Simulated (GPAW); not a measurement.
# NbB2 (P6/mmm) in GPAW: notebook

One crystal, NbB2, is run at these levels: PBE, RPBE+D3(BJ); tasks: single point, relaxation of cell and atoms.

All numbers are computed with GPAW 26.7.0; they aren't measurements. Logs are shortened: lines on timing, memory, paths and dates and some standing lists are left out, and cuts for length are marked. The log counts tension as positive stress, the text compression.

### 1 The crystal as given

It takes space group P6/mmm (No. 191, hexagonal). The conventional cell has a = 3.086 Å, b = 3.086 Å, c = 3.306 Å, α = 90.00°, β = 90.00°, γ = 120.00°. Nb (site symmetry 6/mmm) has 12 B at 2.43 Å as nearest neighbours. Around B (site symmetry -6m2) lie 3 B at 1.78 Å.

### 2 Single point, PBE

Input file run.py:

```python
from ase.dft.bandgap import bandgap
from ase.io import read, write
from ase.units import GPa
from gpaw import GPAW, PW

atoms = read('NbB2.xyz')

calc = GPAW(mode=PW(800),
            xc='PBE',
            kpts={'size': (10, 10, 8), 'gamma': True},
            occupations={'name': 'methfessel-paxton', 'order': 0, 'width': 0.013000000000000001},
            nbands=21,
            convergence={'density': 1e-05, 'energy': 1e-05},
            maxiter=150,
            txt='gpaw.txt')
atoms.calc = calc
energy = atoms.get_potential_energy()
forces = atoms.get_forces()
stress = atoms.get_stress()
calc.write('gs.gpw')
write('result.traj', atoms)
print(f'Energy: {energy:.6f} eV')
print('Forces (eV/A):')
print(forces.round(4))
print('Stress (GPa):', (stress / GPa).round(3))
print('Fermi level:', round(calc.get_fermi_level(), 4), 'eV')
print(f'Gap: {bandgap(calc)[0]:.4f} eV, direct: {bandgap(calc, direct=True)[0]:.4f} eV')
```

Input file NbB2.xyz:

```xyz
3
Lattice="3.0860000000 0.0000000000 0.0000000000 -1.5430000000 2.6725543961 0.0000000000 0.0000000000 0.0000000000 3.3060000000" Properties=species:S:1:pos:R:3 pbc="T T T"
Nb     0.0000000000      0.0000000000      0.0000000000
B      1.5430000002      0.8908514653      1.6530000000
B     -0.0000000002      1.7817029308      1.6530000000
```

Potentials or basis: GPAW PAW data sets (gpaw-data 1.2.1), pw.

On the command line:

```bash
$ OMP_NUM_THREADS=1 python run.py
```

gpaw.txt:

```text
__  _  _
 | _ |_)|_||  |
 |__||  | ||/\| - 26.7.0

Input parameters:
  mode=PW(ecut=800.0),
  convergence={'density': 1e-05, 'energy': 1e-05},
  kpts=MonkhorstPack(size=(10, 10, 8), gamma=True),
  maxiter=150,
  nbands=21,
  occupations=Occupations(name='methfessel-paxton', order=0, width=0.013000000000000001),
  xc=XC(name='PBE')

Diagonalizing LCAO Hamiltonian
Converting LCAO to pw mode

         B  B

       Nb

Atoms  # Å, Bohr magnetons
|   | symbol |         x |        y |        z |    initial magnetic moments |
|---|--------|-----------|----------|----------|-----------------------------|
| 0 |     Nb |  0.000000 | 0.000000 | 0.000000 | ( 0.0000,  0.0000,  0.0000) |
| 1 |      B |  1.543000 | 0.890851 | 1.653000 | ( 0.0000,  0.0000,  0.0000) |
| 2 |      B | -0.000000 | 1.781703 | 1.653000 | ( 0.0000,  0.0000,  0.0000) |

Unit cell  # Å
| periodic |         x |        y |        z |  lengths |     angles |
|----------|-----------|----------|----------|----------|------------|
|      yes |  3.086000 | 0.000000 | 0.000000 | 3.086000 |  90.000000 |
|      yes | -1.543000 | 2.672554 | 0.000000 | 3.086000 |  90.000000 |
|      yes |  0.000000 | 0.000000 | 3.306000 | 3.306000 | 120.000000 |

Number of symmetries: 24
Symmetry operations  # r_c * U_cc + t_c -> r_c
|    | kind |            matrix            |
|----|------|------------------------------|
|  0 |  σ   |  1, 1, 0,  0,-1, 0,  0, 0, 1 |
|  1 |  C2  |  1, 1, 0,  0,-1, 0,  0, 0,-1 |
|  2 |  C6  |  1, 1, 0, -1, 0, 0,  0, 0, 1 |
|  3 |  S6  |  1, 1, 0, -1, 0, 0,  0, 0,-1 |
|  4 |  E   |  1, 0, 0,  0, 1, 0,  0, 0, 1 |
|  5 |  σ   |  1, 0, 0,  0, 1, 0,  0, 0,-1 |
|  6 |  σ   |  1, 0, 0, -1,-1, 0,  0, 0, 1 |
|  7 |  C2  |  1, 0, 0, -1,-1, 0,  0, 0,-1 |
|  8 |  σ   |  0, 1, 0,  1, 0, 0,  0, 0, 1 |
|  9 |  C2  |  0, 1, 0,  1, 0, 0,  0, 0,-1 |
| 10 |  C3  |  0, 1, 0, -1,-1, 0,  0, 0, 1 |
| 11 |  S3  |  0, 1, 0, -1,-1, 0,  0, 0,-1 |
| 12 |  C6  |  0,-1, 0,  1, 1, 0,  0, 0, 1 |
| 13 |  S6  |  0,-1, 0,  1, 1, 0,  0, 0,-1 |
| 14 |  σ   |  0,-1, 0, -1, 0, 0,  0, 0, 1 |
| 15 |  C2  |  0,-1, 0, -1, 0, 0,  0, 0,-1 |
| 16 |  σ   | -1, 0, 0,  1, 1, 0,  0, 0, 1 |
| 17 |  C2  | -1, 0, 0,  1, 1, 0,  0, 0,-1 |
| 18 |  C2  | -1, 0, 0,  0,-1, 0,  0, 0, 1 |
| 19 |  i   | -1, 0, 0,  0,-1, 0,  0, 0,-1 |
| 20 |  C3  | -1,-1, 0,  1, 0, 0,  0, 0, 1 |
| 21 |  S3  | -1,-1, 0,  1, 0, 0,  0, 0,-1 |
| 22 |  σ   | -1,-1, 0,  0, 1, 0,  0, 0, 1 |
| 23 |  C2  | -1,-1, 0,  0, 1, 0,  0, 0,-1 |

BZ-sampling:
  Number of BZ points: 800
  Number of IBZ points: 70

  Monkhorst-Pack size: [10, 10, 8]
  Monkhorst-Pack shift: [0.05, 0.05, 0.0625]

K-points  # in reciprocal-cell coordinates
|     |                                coordinates |     weight |
|-----|--------------------------------------------|------------|
|   0 | (  0.00000000,   0.00000000,   0.00000000) | 0.00125000 |
|   1 | (  0.00000000,   0.00000000,   0.12500000) | 0.00250000 |
|   2 | (  0.00000000,   0.00000000,   0.25000000) | 0.00250000 |
|   3 | (  0.00000000,   0.00000000,   0.37500000) | 0.00250000 |
|   4 | (  0.00000000,   0.00000000,   0.50000000) | 0.00125000 |
|   5 | (  0.10000000,   0.00000000,   0.00000000) | 0.00750000 |
|   6 | (  0.10000000,   0.00000000,   0.12500000) | 0.01500000 |
|   7 | (  0.10000000,   0.00000000,   0.25000000) | 0.01500000 |
|   8 | (  0.10000000,   0.00000000,   0.37500000) | 0.01500000 |
|   9 | (  0.10000000,   0.00000000,   0.50000000) | 0.00750000 |
| ... |                                            |            |
|  69 | (  0.50000000,   0.50000000,   0.50000000) | 0.00375000 |

Plane wave coefficients: 1419
Cutoff: 800.0 eV

Spin-components: 1 (collinear spins)
Bands:           21
Projectors:      16
Spin-degeneracy: 2
Datatype:        complex128

Parallelization:
  kpt:    1
  domain: 1
  band:   1

Density:
  Valence electrons: 19.0
  Components: 1
  Grid points: [21 21 24]
  Charge: 0.0  # |e|

Potential:
  Grid points: [21 21 24]

species:
  Nb:
    name:    Niobium
    Z:       41.0
    valence: 13
    core:    28
    charge:  0.0  # [|e|]
    compensation charges:
      type: gauss
      rc: 0.40  # [Å]
      lmax: 2
    cutoffs:
      filter: 2.35  # [Å]
      core: 1.51  # [Å]
    projectors
    | kind |    occ | energy [eV] | rcut [Å] |
    |------|--------|-------------|----------|
    |   4s |  2.000 |     -58.361 |    1.323 |
    |   5s |  1.000 |      -3.980 |    1.323 |
    |   4p |  6.000 |     -34.526 |    1.323 |
    |   5p |  0.000 |      -1.111 |    1.323 |
    |   4d |  4.000 |      -3.041 |    1.244 |
    |    d |        |      24.171 |    1.244 |

    Using partial waves for Nb as LCAO basis

  B:
    name:    Boron
    Z:       5.0
    valence: 3
    core:    2
    charge:  0.0  # [|e|]
    compensation charges:
      type: gauss
      rc: 0.20  # [Å]
      lmax: 2
    cutoffs:
      filter: 1.14  # [Å]
      core: 1.38  # [Å]
    projectors
    | kind |    occ | energy [eV] | rcut [Å] |
    |------|--------|-------------|----------|
    |   2s |  2.000 |      -9.443 |    0.635 |
    |   2p |  1.000 |      -3.606 |    0.635 |
    |    s |        |      17.768 |    0.635 |
    |    p |        |      23.605 |    0.635 |
    |    d |        |       0.000 |    0.635 |

    Using partial waves for B as LCAO basis

Reference energy: -105245.126924  # eV

eigensolver:
  PPCG
  Converge bands: occupied
  niter=2

density mixing:
  MSR1-Mixer
  Pratt-step length: 0.05
  Maximum mixing coefficient: 0.75
  Old densities: 10
  SVD Regularization: 0.005
  Good broyden scale: 1.0
  Trust region scale: 1.0
  Backstep threshold: 4.0
  History deletion threshold: 6.0
  Fourier metric: weight=20.0, sigma=0.015

occupation numbers:
  Methfessel-Paxton:
    width: 0.0130  # eV
    order: 0

poisson solver:
  ecut: 6400.0  # eV

xc functional:
  name: PBE with 2 nearest neighbor stencil

convergence criteria:
- Maximum integral of absolute [dens]ity change: 1e-05 electrons / valence electron
- Maximum [total energy] change in last 3 cyles: 1e-05 eV / valence electron
- Maximum integral of absolute [eigenst]ate change: 4e-08 eV^2 / valence electron
maximum number of iterations: 150

SCF iterations
|iter     | |      energy | eigst |  dens |
|---------|-|-------------|-------|-------|
|iter:   1| |  -29.512542 | +0.22 |       |
|iter:   2| |  -28.507356 | -2.18 | -0.79 |
|iter:   3| |  -25.985050 | -1.07 | -0.85 |
|iter:   4| |  -25.983763 | -3.11 | -1.68 |
|iter:   5| |  -25.987273 | -3.63 | -1.95 |
|iter:   6| |  -25.987323 | -4.66 | -2.63 |
|iter:   7| |  -25.987304c| -5.82 | -3.33 |
|iter:   8| |  -25.987305c| -7.71c| -4.07 |
|iter:   9| |  -25.987305c| -7.70c| -4.69 |
|iter:  10| |  -25.987305c| -8.39c| -5.50c|

Converged in 10 steps
Energy contributions relative to reference atoms: (reference = -105245.126924)

Energy contributions:
  Kinetic:          16.149970
  Coulomb:         -17.938829
  Zero:             -0.094986
  External:          0.000000
  Xc:              -24.103260
  Entropy:          -0.000400
  Spinorbit:         0.000000
  ----------------------------
  Free energy:     -25.987505
  Extrapolated:    -25.987305

dipole moment: (-5.636468, -9.762648, -12.076579)  # |e|*Ang

Fermi level: 14.050
Eigenvalues  # (at kpt = [0.000, 0.000, 0.000])
| band index |      eig [eV] | occ [0-2] |
|------------|---------------|-----------|
|          0 |       -41.680 |     2.000 |
|          1 |       -17.907 |     2.000 |
|          2 |       -17.438 |     2.000 |
|          3 |       -17.438 |     2.000 |
|          4 |        -0.259 |     2.000 |
|          5 |         9.766 |     2.000 |
[... 9 lines left out ...]
|         15 |        18.559 |     0.000 |
|         16 |        21.799 |     0.000 |
|        ... |               |           |
|         20 |        34.245 |     0.000 |

No gap
No difference between direct/indirect transitions

Forces  # eV/Ang
|        x |       y |       z |
|----------|---------|---------|
|  0.00000 | 0.00000 | 0.00000 |  # Nb   0
| -0.00000 | 0.00000 | 0.00000 |  # B    1
|  0.00000 | 0.00000 | 0.00000 |  # B    2

Stress tensor  # eV/Ang^3
|         x |         y |         z |
|-----------|-----------|-----------|
| -0.034857 |  0.000000 |  0.000000 |
|  0.000000 | -0.034857 |  0.000000 |
|  0.000000 |  0.000000 | -0.026096 |

# Writing to gs.gpw (mode='')
```

It took 43 s on 1 thread of Arm Neoverse V1, shared host; peak memory 0.19 GiB.

What came out:

```
Free energy            : -25.9875 eV
Pressure               : 5.1 GPa
Band gap on the k mesh : none (metal or under the smearing width)
```

Stress tensor (GPa, compression positive):
```
5.58 0.00 0.00
0.00 5.58 0.00
0.00 0.00 4.18
```

### 3 Single point, PBE

Edit run.py of step 2 so:

```diff
@@ -2,4 +2,5 @@
 from ase.io import read, write
-from ase.units import GPa
+from ase.units import Bohr, GPa
 from gpaw import GPAW, PW
+from gpaw.elf import elf_from_dft_calculation
 
@@ -10,3 +11,3 @@
             kpts={'size': (10, 10, 8), 'gamma': True},
-            occupations={'name': 'methfessel-paxton', 'order': 0, 'width': 0.013000000000000001},
+            occupations={'name': 'methfessel-paxton', 'order': 0, 'width': 0.014},
             nbands=21,
@@ -27 +28,6 @@
 print(f'Gap: {bandgap(calc)[0]:.4f} eV, direct: {bandgap(calc, direct=True)[0]:.4f} eV')
+
+# fields on the real-space grid
+write('density.cube', atoms, data=calc.get_pseudo_density() * Bohr**3)
+write('potential.cube', atoms, data=calc.get_electrostatic_potential())
+write('elf.cube', atoms, data=elf_from_dft_calculation(calc).data)
```

NbB2.xyz is that of step 2.

Potentials or basis: GPAW PAW data sets (gpaw-data 1.2.1), pw.

On the command line:

```bash
$ OMP_NUM_THREADS=1 python run.py
```

Wall time 44 s (1 thread of Arm Neoverse V1, shared host); peak memory 0.19 GiB.

It converged, with:

| Quantity | Value |
| --- | --- |
| Free energy | -25.9875 eV |
| Pressure | 5.1 GPa |
| Band gap on the k mesh | none (metal or under the smearing width) |

Stress tensor (GPa, compression positive):
```
5.58 0.00 0.00
0.00 5.58 0.00
0.00 0.00 4.19
```

Levels at points of the mesh, in eV from the Fermi level:
```tsv
k point	band 6	band 7	band 8	band 9	band 10	band 11	band 12	band 13
(0.00, 0.00, 0.00)	-4.28	-4.28	-4.27	-3.14	1.33	1.33	3.21	3.21
(0.00, 0.00, 0.50)	-8.57	-1.92	-1.92	-1.70	-1.70	-1.12	-1.12	0.68
(0.50, 0.50, 0.00)	-9.80	-5.21	-4.44	-4.22	0.39	1.80	2.67	3.27
(0.50, 0.50, 0.50)	-8.17	-6.23	-5.79	-3.37	2.21	3.04	3.67	5.15
```

### 4 Single point, PBE

Input file run.py:

```python
from ase import Atoms
from ase.dft.bandgap import bandgap
from ase.io import write
from ase.units import GPa
from gpaw import GPAW, PW

atoms = Atoms(['Nb', 'B', 'B'],
              cell=[[3.086, 0.0, 0.0],
                    [-1.543, 2.6725543961, 0.0],
                    [0.0, 0.0, 3.306]],
              scaled_positions=[[0.0, 0.0, 0.0],
                                [0.6666666667, 0.3333333333, 0.5],
                                [0.3333333333, 0.6666666667, 0.5]],
              pbc=True)

calc = GPAW(mode=PW(800),
            xc='PBE',
            kpts={'size': (10, 10, 8), 'gamma': True},
            occupations={'name': 'methfessel-paxton', 'order': 0, 'width': 0.015},
            nbands=21,
            convergence={'density': 1e-05, 'energy': 1e-05},
            maxiter=150,
            txt='gpaw.txt')
atoms.calc = calc
energy = atoms.get_potential_energy()
forces = atoms.get_forces()
stress = atoms.get_stress()
calc.write('gs.gpw')
write('result.traj', atoms)
print(f'Energy: {energy:.6f} eV')
print('Forces (eV/A):')
print(forces.round(4))
print('Stress (GPa):', (stress / GPa).round(3))
print('Fermi level:', round(calc.get_fermi_level(), 4), 'eV')
print(f'Gap: {bandgap(calc)[0]:.4f} eV, direct: {bandgap(calc, direct=True)[0]:.4f} eV')
```

On the command line:

```bash
$ OMP_NUM_THREADS=1 python run.py
```

Wall time 43 s (1 thread of Arm Neoverse V1, shared host); peak memory 0.19 GiB.

Results (log left out):

```
Free energy            : -25.9876 eV
Pressure               : 5.1 GPa
Band gap on the k mesh : none (metal or under the smearing width)
```

Stress tensor (GPa, compression positive):
```
5.58 0.00 0.00
0.00 5.58 0.00
0.00 0.00 4.19
```

Levels at points of the mesh, in eV from the Fermi level:
```
           k point  band 5  band 6  band 7  band 8  band 9  band 10  band 11  band 12  band 13  band 14
(0.00, 0.00, 0.00)  -14.31   -4.28   -4.28   -4.27   -3.14     1.33     1.33     3.21     3.21     4.41
(0.00, 0.00, 0.50)  -11.98   -8.57   -1.92   -1.92   -1.71    -1.71    -1.12    -1.12     0.68     4.38
(0.50, 0.50, 0.00)  -10.53   -9.80   -5.21   -4.44   -4.22     0.39     1.80     2.67     3.27     6.12
(0.50, 0.50, 0.50)  -11.35   -8.17   -6.23   -5.79   -3.37     2.21     3.04     3.67     5.15     5.19
```

(Part 1 of 2 ends here.)
